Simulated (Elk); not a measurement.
**How settings move the results for YbO**

```
Yb O
1.0
     0.00000    2.37453    2.37453
     2.37453    0.00000    2.37453
     2.37453    2.37453    0.00000
Yb O
1 1
Direct
  0.00000 0.00000 0.00000
  0.50000 0.50000 0.50000
```

Atoms are numbered in the order listed.

Conventional cell: a = 4.749 Å, b = 4.749 Å, c = 4.749 Å, α = 90.00°, β = 90.00°, γ = 90.00°. Around Yb (atom 1) lie 6 O at 2.37 Å. O (atom 2) has 6 Yb at 2.37 Å as nearest neighbours.

The cell is the one relaxed in the Materials Project (mp-1216), not relaxed further here; entries there can be hypothetical.

Where the f shell is localised, expect the real compound to differ from this run without U.

Spin–orbit coupling is left out, though it moves levels of the heavy atoms by tenths of an eV or more.

Sphere radii of the base run: Yb 2.51, O 1.61 bohr.

Method: DFT, PBE, all-electron APW+lo, Dirac cores, scalar-relativistic bands in Elk 11.2.3 with local patches.

Numerical set-up: a Γ-centred 10×10×10 k mesh, Fermi–Dirac smearing of 0.0272 eV, R·Kmax = 8 on the mean sphere radius, lmax = 10, no spin polarisation; no run of a second program bears this one out, and levels, gaps and moments can depend on Elk's basis and start. One setting is then changed at a time.

```json
{"smearing": "Fermi–Dirac 0.0272 eV (base)", "free energy less the base's (meV/atom)": "0.0", "Yb1 1s below the Fermi level (eV)": "61166.88", "charge in the sphere of Yb1 (e)": "68.070", "loops": "23", "basis size at Γ": "211"}
{"smearing": "Gaussian 0.0272 eV", "free energy less the base's (meV/atom)": "?", "Yb1 1s below the Fermi level (eV)": "61166.85", "charge in the sphere of Yb1 (e)": "68.070", "loops": "23", "basis size at Γ": "211"}
{"smearing": "Fermi–Dirac 0.136 eV", "free energy less the base's (meV/atom)": "?", "Yb1 1s below the Fermi level (eV)": "61167.22", "charge in the sphere of Yb1 (e)": "68.063", "loops": "23", "basis size at Γ": "211"}
```

**Question.** Give the missing entry: row "Gaussian 0.0272 eV", column "free energy less the base's (meV/atom)".

**Answer.** 0.5.

**Question.** Give the missing entry: row "Fermi–Dirac 0.136 eV", column "free energy less the base's (meV/atom)".

**Answer.** -25.0.

Time and hardware: 3 timed runs behind this (inputs of 2 atoms) took 56 to 63 s of wall time each, on one thread (processor not recorded).
